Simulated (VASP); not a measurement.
# Si4C4N in VASP: single point with PBE

Aim: the single point of Si4C4N with PBE.

Everything below comes from runs of VASP 6.6.1. Logs are shortened: lines on timing, memory, paths and dates and some standing lists are left out, and cuts for length are marked.

## Step 1: The cell of the first run

The cell holds a slab with vacuum, 9 atoms: a = 3.092 Å, b = 3.092 Å, c = 23.734 Å, α = 90.00°, β = 90.00°, γ = 120.00°.

## Step 2: Single point, PBE, collinear spin, ferromagnetic start

Input file INCAR:

```
  PREC = Accurate
  ENCUT = 520
  EDIFF = 1E-6
  ISMEAR = 0
  SIGMA = 0.05
  LREAL = F
  LASPH = T
  NELM = 200
  ALGO = Normal
  ISIF = 2
  LWAVE = F
  LCHARG = F
  ISPIN = 2
  MAGMOM = 0 0 0 0 0 0 0 0 3
  LORBIT = 11
  LDIPOL = T
  IDIPOL = 3
  DIPOL = 0.5 0.5 0.369
  GGA = PE
  NBANDS = 32
  GGA_COMPAT = F
  NELMDL = -8
```

Input file KPOINTS:

```
Automatic mesh
0
Gamma
  9 9 1
```

Input file POSCAR:

```
Si4C4N
1.0
    3.0920147287      0.0000000000      0.0000000000
   -1.5460073644      2.6777633039      0.0000000000
    0.0000000000      0.0000000000     23.7337141879
C Si N
4 4 1
Direct
    0.3333333333      0.6666666667      0.1685366213
    0.6666666667      0.3333333333      0.2754272010
    0.3333333333      0.6666666667      0.3835926893
    0.6666666667      0.3333333333      0.4915764918
    0.6666666667      0.3333333333      0.1950728271
    0.3333333333      0.6666666667      0.3019634068
    0.6666666667      0.3333333333      0.4085741595
    0.3333333333      0.6666666667      0.5154572138
    0.3333333333      1.0000000000      0.5785721887
```

Potentials or basis: VASP PAW PBE potentials, release 64 (C, Si, N).

Started as:

```sh
cat potpaw_PBE.64/C/POTCAR potpaw_PBE.64/Si/POTCAR potpaw_PBE.64/N/POTCAR > POTCAR
mpirun -np 1 vasp_std > vasp.out
```

OUTCAR:

```text
PREC = Accurate
   ENCUT = 520
   EDIFF = 1E-6
   ISMEAR = 0
   LREAL = F
   LASPH = T
   NELM = 200
   ISIF = 2
   ISPIN = 2
   LORBIT = 11
   GGA = PE
   NELMDL = -8

 ion  position               nearest neighbor table
   1  0.333  0.667  0.169-   5 1.89   5 1.89   5 1.89
   2  0.667  0.333  0.275-   6 1.89   6 1.89   6 1.89   5 1.91
   3  0.333  0.667  0.384-   7 1.88   7 1.88   7 1.88   6 1.94
   4  0.667  0.333  0.492-   8 1.87   8 1.87   8 1.87   7 1.97
   5  0.667  0.333  0.195-   1 1.89   1 1.89   1 1.89   2 1.91   6 3.10   6 3.10   6 3.10
   6  0.333  0.667  0.302-   2 1.89   2 1.89   2 1.89   3 1.94   7 3.10   7 3.10   7 3.10   5 3.10
                             5 3.10   5 3.10
   7  0.667  0.333  0.409-   3 1.88   3 1.88   3 1.88   4 1.97   6 3.10   6 3.10   6 3.10   8 3.10
                             8 3.10   8 3.10
   8  0.333  0.667  0.515-   9 1.82   4 1.87   4 1.87   4 1.87   7 3.10   7 3.10   7 3.10
   9  0.333  0.000  0.579-   8 1.82

  LATTYP: Found a hexagonal cell.
 ALAT       =     3.0920147287
 C/A-ratio  =     7.6758089047

  Lattice vectors:

 A1 = (   3.0920147287,   0.0000000000,   0.0000000000)
 A2 = (  -1.5460073644,   2.6777633039,   0.0000000000)
 A3 = (   0.0000000000,   0.0000000000,  23.7337141879)

Analysis of symmetry for initial positions (statically):
=====================================================================
 Subroutine PRICEL returns:
 Original cell was already a primitive cell.

 Routine SETGRP: Setting up the symmetry group for a
 hexagonal supercell.

 Subroutine GETGRP returns: Found  1 space group operations
 (whereof  1 operations were pure point group operations)
 out of a pool of 24 trial point group operations.

The static configuration has the point symmetry C_1 .

Analysis of symmetry for dynamics (positions and initial velocities):
=====================================================================
 Subroutine PRICEL returns:
 Original cell was already a primitive cell.

 Routine SETGRP: Setting up the symmetry group for a
 hexagonal supercell.

 Subroutine GETGRP returns: Found  1 space group operations
 (whereof  1 operations were pure point group operations)
 out of a pool of 24 trial point group operations.

The dynamic configuration has the point symmetry C_1 .

Analysis of structural, dynamic, and magnetic symmetry:
=====================================================================
 Subroutine PRICEL returns:
 Original cell was already a primitive cell.

 Routine SETGRP: Setting up the symmetry group for a
 hexagonal supercell.

[... 174 lines left out ...]
 fundamental gap:      0.0367158270
 Fermi energy:         0.2054848156

 spin component 1

 k-point     1 :       0.0000    0.0000    0.0000
  band No.  band energies     occupation
      1     -16.0246      1.00000
      2     -15.4287      1.00000
      3     -14.3180      1.00000
      4     -12.6995      1.00000
      5     -12.0312      1.00000
      6      -7.6832      1.00000
[... 781 lines left out ...]
     29       8.3228      0.00000
     30       8.8774      0.00000

 [... further k-points ...]

 spin component 2

 k-point     1 :       0.0000    0.0000    0.0000
  band No.  band energies     occupation
      1     -15.7361      1.00000
      2     -15.0966      1.00000
      3     -14.1446      1.00000
      4     -12.7572      1.00000
      5     -11.1870      1.00000
      6      -7.6765      1.00000
[... 781 lines left out ...]
     29       8.3505      0.00000
     30       8.6203      0.00000

 [... further k-points ...]

 [bands above 30 left out]

------------------------ aborting loop because EDIFF is reached ----------------------------------------

 vacuum level on the upper side and lower side of the slab       (xc-potential included)         0.864        -0.865

  FORCE on cell =-STRESS in cart. coord.  units (eV):
  Direction    XX          YY          ZZ          XY          YZ          ZX
  --------------------------------------------------------------------------------------
  -------------------------------------------------------------------------------------
  Total        0.7362424      1.3153217     -1.1497539      1.0115940     -1.6322001     -0.2167596
  in kB        6.0027735     10.7241559     -9.3742388      8.2477858    -13.3077467     -1.7672964
  external PRESSURE =       2.4508969 kB  Pullay stress =       0.0000000 kB

 VOLUME and BASIS-vectors are now :
 -----------------------------------------------------------------------------
  energy-cutoff  :      520.00
  volume of cell :      196.51
      direct lattice vectors                 reciprocal lattice vectors
     3.092014729  0.000000000  0.000000000     0.323413725  0.186723001  0.000000000
    -1.546007364  2.677763304  0.000000000     0.000000000  0.373446002  0.000000000
     0.000000000  0.000000000 23.733714188     0.000000000  0.000000000  0.042134155

 POSITION                                       TOTAL-FORCE (eV/Angst)
 -----------------------------------------------------------------------------------
     -0.00000      1.78518      4.00000         0.001585     -0.000882      2.374338
      1.54601      0.89259      6.53691        -0.003023     -0.003712      0.594137
     -0.00000      1.78518      9.10408         0.012288      0.002445     -0.732348
      1.54601      0.89259     11.66694         0.236068      0.638155     -2.107259
      1.54601      0.89259      4.62980        -0.000027     -0.002021     -2.659909
     -0.00000      1.78518      7.16671         0.001201     -0.003547     -0.067756
      1.54601      0.89259      9.69698        -0.020105      0.069380      0.897267
     -0.00000      1.78518     12.23371        -0.165122      0.066982      1.668778
      1.03067      0.00000     13.73167        -0.062865     -0.766800      0.032753
 -----------------------------------------------------------------------------------
    total drift:                               -0.000076     -0.000077      0.000119

  FREE ENERGIE OF THE ION-ELECTRON SYSTEM (eV)
  ---------------------------------------------------
  free  energy   TOTEN  =       -62.2452606540 eV

  energy  without entropy=      -62.2435029046  energy(sigma->0) =      -62.24438178

 vacuum level on the upper side and lower side of the slab         7.811         6.044

 total charge

# of ion       s       p       d       tot
------------------------------------------
    1        0.864   1.533   0.000   2.397
    2        0.843   1.683   0.000   2.526
    3        0.840   1.692   0.000   2.532
    4        0.851   1.670   0.000   2.522
    5        0.707   0.964   0.000   1.672
    6        0.707   0.947   0.000   1.654
    7        0.711   0.948   0.000   1.659
    8        0.708   0.947   0.000   1.655
    9        1.337   2.124   0.000   3.461
--------------------------------------------------
tot          7.569  12.507   0.000  20.076

 magnetization (x)

# of ion       s       p       d       tot
------------------------------------------
    1       -0.047  -0.333   0.000  -0.380
    2       -0.008  -0.057   0.000  -0.064
    3        0.001  -0.005   0.000  -0.004
    4        0.018   0.063   0.000   0.082
    5        0.004   0.008   0.000   0.012
    6       -0.001  -0.002   0.000  -0.003
    7        0.008   0.023   0.000   0.031
    8       -0.003  -0.011   0.000  -0.014
    9        0.033   1.087   0.000   1.120
--------------------------------------------------
tot          0.005   0.774   0.000   0.779
```

OSZICAR:

```text
N       E                     dE             d eps       ncg     rms          rms(c)
DAV:   1     0.183228365563E+03    0.18323E+03   -0.15203E+04  5248   0.953E+02
DAV:   2    -0.456036226637E+02   -0.22883E+03   -0.21766E+03  7112   0.206E+02
DAV:   3    -0.675158715383E+02   -0.21912E+02   -0.21382E+02  6584   0.613E+01
[... 31 lines left out ...]
DAV:  35    -0.622452463903E+02   -0.36102E-04   -0.70696E-06  6104   0.925E-03    0.165E-03
DAV:  36    -0.622452550614E+02   -0.86711E-05   -0.10361E-06  5760   0.390E-03    0.109E-03
DAV:  37    -0.622452586623E+02   -0.36009E-05   -0.58143E-07  5152   0.260E-03    0.772E-04
DAV:  38    -0.622452599765E+02   -0.13142E-05   -0.19499E-07  5344   0.145E-03    0.820E-04
DAV:  39    -0.622452606540E+02   -0.67755E-06   -0.45023E-08  4984   0.680E-04
   1 F= -.62245261E+02 E0= -.62244382E+02  d E =-.175775E-02  mag=     0.9122
```

Wall time 36 min (1 thread of Intel Xeon 8259CL, shared host); peak memory 0.63 GiB.

What came out:

```yaml
Free_energy: -62.2453 eV
Largest_force: 2.660 eV/Å
Net_moment: 0.91 μB per cell
Site_moments: C -0.38, -0.06, -0.00, +0.08; Si +0.01, -0.00, +0.03, -0.01; N +1.12 μB
Valence_electrons_inside_the_program's_atomic_spheres: C 2.40, 2.53, 2.52 (each value once); Si 1.67, 1.65, 1.66 (each value once); N 3.46
```

Forces on the atoms (eV/Å):
```
C    0.002 -0.001  2.374
C   -0.003 -0.004  0.594
C    0.012  0.002 -0.732
C    0.236  0.638 -2.107
Si   0.000 -0.002 -2.660
Si   0.001 -0.004 -0.068
Si  -0.020  0.069  0.897
Si  -0.165  0.067  1.669
N   -0.063 -0.767  0.033
```
